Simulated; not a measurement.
# TiO2 (I4_1/amd): seeking the equilibrium cell

Aim: the volume at which the pressure of TiO2 (I4_1/amd) vanishes.

Method: DFT PBE, scalar-relativistic, plane waves, PAW.

## (1) The system as given

Symmetry: I4_1/amd, No. 141, tetragonal system. The conventional cell has a = 3.784 Å, b = 3.784 Å, c = 9.515 Å, α = 90.00°, β = 90.00°, γ = 90.00°. Ti (site symmetry -4m2) has 6 O at 1.93 to 1.98 Å as nearest neighbours. O (site symmetry 2mm) has 3 Ti at 1.93 to 1.98 Å as nearest neighbours.

Coordinates:

```cif
data_structure
_symmetry_space_group_name_H-M 'I4_1/amd:1'
_symmetry_Int_Tables_number 141
_cell_length_a 3.7842
_cell_length_b 3.7842
_cell_length_c 9.5146
_cell_angle_alpha 90.000
_cell_angle_beta 90.000
_cell_angle_gamma 90.000
_cell_volume 136.25
loop_
_atom_site_label
_atom_site_type_symbol
_atom_site_symmetry_multiplicity
_atom_site_Wyckoff_symbol
_atom_site_fract_x
_atom_site_fract_y
_atom_site_fract_z
_atom_site_occupancy
Ti1 Ti 4 a 0.00000 0.00000 0.00000 1
O1 O 8 e 0.00000 0.00000 0.20810 1
```

The moments start at Ti 1.00 μB.

## (2) First run, at the start cell

Contents of input.yaml:

```yaml
crystal:
  lattice:
    - [-1.8921, 1.8921, 4.7573]
    - [1.8921, -1.8921, 4.7573]
    - [1.8921, 1.8921, -4.7573]
  atoms:
    - { symbol: Ti, position: [0.0, 0.0, 0.0], spin: 1.0 }
    - { symbol: Ti, position: [0.75, 0.25, 0.5], spin: 1.0 }
    - { symbol: O, position: [0.2081, 0.2081, 0.0] }
    - { symbol: O, position: [0.9581, 0.4581, 0.5] }
    - { symbol: O, position: [0.5419, 0.0419, 0.5] }
    - { symbol: O, position: [0.7919, 0.7919, 0.0] }
basis:
  ecutwfc: 420
  ecutrho_ratio: 4
kpoints:
  mp_grid: { grid: [10, 10, 10] }
hamiltonian:
  xc: pbe
scf:
  occupations: { method: gaussian, width: 0.05 }
output:
  forces: true
  stress: true
  eigenvalues: true
  populations: true
magnetization:
  spin_polarized: true
relax:
  f_tol: 0.01
  max_steps: 60
  cell: { stress_tol: 0.04 }
```

On the command line:

```bash
> dft run input.yaml --threads 2 --pin off --max-ram 5120MiB --backend cpu --events-out ev --progress --plain --runs-dir out
```

**Question.** What will these runs give? Wanted: volume; pressure; conventional cell; gap on the mesh.

The runs gave:

| quantity | value |
| --- | --- |
| volume | 11.666 Å³/atom |
| pressure | 0.00 GPa |
| conventional cell | a = 3.799 Å, b = 3.799 Å, c = 9.700 Å, α = 90.00°, β = 90.00°, γ = 90.00° |
| gap on the mesh | 2.14 eV |

In words: The volume went from 11.35 to 11.67 Å³/atom (+2.7 %), where 0.00 GPa is left. Against the measured lattice constant a of TiO2, 3.7842 Å (a printed reference work, textbook), the calculated 3.799 Å is off by +0.4 %. The calculation has no thermal expansion or zero-point motion. A run loses the moments it was seeded with; other starts can end magnetic.

These are semilocal Kohn-Sham gaps, which aren't the measured quantity. Such gaps usually fall short of the measured ones.

**Sources of the measured values.**

**Q: What are the cell and the bond lengths?**

A: Anatase is tetragonal, space group I4₁/amd, with compiled cell edges a = 3.7842 Å and c = 9.5146 Å [6]. A compiled EXAFS result, taken at the Ti K edge, puts the six nearest oxygens at an average of 1.97 Å from titanium [7]; the shell in fact consists of four shorter and two slightly longer bonds. The handbook density of 3.84 g/cm³ [8] is a little over 1% below what this cell implies for stoichiometric TiO₂. The density therefore suits a rough check only.

**Q: Where does direct optical absorption set in?**

A: Ellipsometry at 20 K on an undoped single crystal shows a sharp peak at 3.79 eV for light polarized perpendicular to c, with an Urbach tail below it, and a broader feature at 4.61 eV [5]. For light polarized along c the peak is at 4.13 eV [5]. The 3.79 and 4.13 eV peaks stay in place in a crystal n-doped to 2 × 10¹⁹ cm⁻³ [5]. The source reports strongly bound excitons in anatase [5], so the 3.79 eV peak is not the direct quasiparticle gap, which lies higher by roughly 0.2 eV. The smallest gap is indirect and lies below the peak.

**Q: Where are the Raman lines?**

A: In a commercial powder with crystallites of about 200 nm, excited at 514.5 nm, the Eg modes are at 143.0 (at 298 K), 197.8 and 638.4 cm⁻¹, and the lower B1g mode is at 394.8 cm⁻¹, all at room temperature and within ±0.6 cm⁻¹ [2]. A single position, 516.1 cm⁻¹, is given for both A1g and the upper B1g mode [2], so it cannot test the splitting between them.

**Q: How do the infrared modes respond to strain?**

A: Single-crystal values quoted from earlier work put the two transverse Eu modes at 262.0 and 435 cm⁻¹, and the A2u mode at 367 cm⁻¹ [9]. Epitaxial films on (110) NdGaO₃, stretched in the plane and compressed along c, have lower Eu frequencies at room temperature. In a 20 nm film strained by 1.67% along a and 1.44% along b, the lower mode is at 242.7 or 244.6 cm⁻¹, depending on polarization, and the upper one at 425.8 or 424.9 cm⁻¹ [9]. In films of 80 and 100 nm, with strains of 0.8% or less, the lower mode lies between 252.8 and 257.3 cm⁻¹ [9]. The source regards the shifts in these two films as equal within error, and argues from the small Eu shifts that a dramatic softening of the A2u mode is unlikely [9].

**Q: What is its thermochemistry at room temperature?**

A: Compiled values give an enthalpy of formation from the elements of −224.6 kcal/mol at 298.15 K [1], a standard entropy of 49.9 J/(mol K) at 298 K [3] and a heat capacity Cp of 55.3 J/(mol K) at 298.15 K [4]. The enthalpy is too coarse a test for the energy difference between anatase and rutile, which is only a few kJ/mol.

Sources

[1] a printed reference work, on thermochemical properties of inorganic elements and compounds
[2] "Contactless Temperature Sensing at the Microscale Based on Titanium Dioxide Raman Thermometry" (2021, doi:10.3390/bios11040102)
[3] a printed reference work, on thermochemistry of titanium hydride, halides, oxides, carbide, nitride
[4] a printed reference work, on heat capacities of inorganic compounds
[5] "Strongly bound excitons in anatase TiO2 single crystals and nanoparticles" (2016, arXiv:1601.01244)
[6] a printed reference work, on octahedral connectivity and titanium dioxide polymorph structures
[7] a printed reference work, on structure of silica sonogels and aerogels
[8] a printed reference work, on physical properties and thermochemistry of common oxides
[9] "No clear evidence of ferroelectric order in tensile-strained anatase-TiO2 thin films grown on (110) NdGaO3 substrates" (2016, arXiv:1602.02571)

From a printed reference work, textbook, for a bulk crystal of TiO2: lattice constant a 3.7842 Å.

The PBE cell relaxation behind this (6 atoms in its input) took 2 min on 2 threads of Arm Neoverse V2, with a peak memory of 0.58 GiB. The host was shared, so the time is rough. The program was a development build.
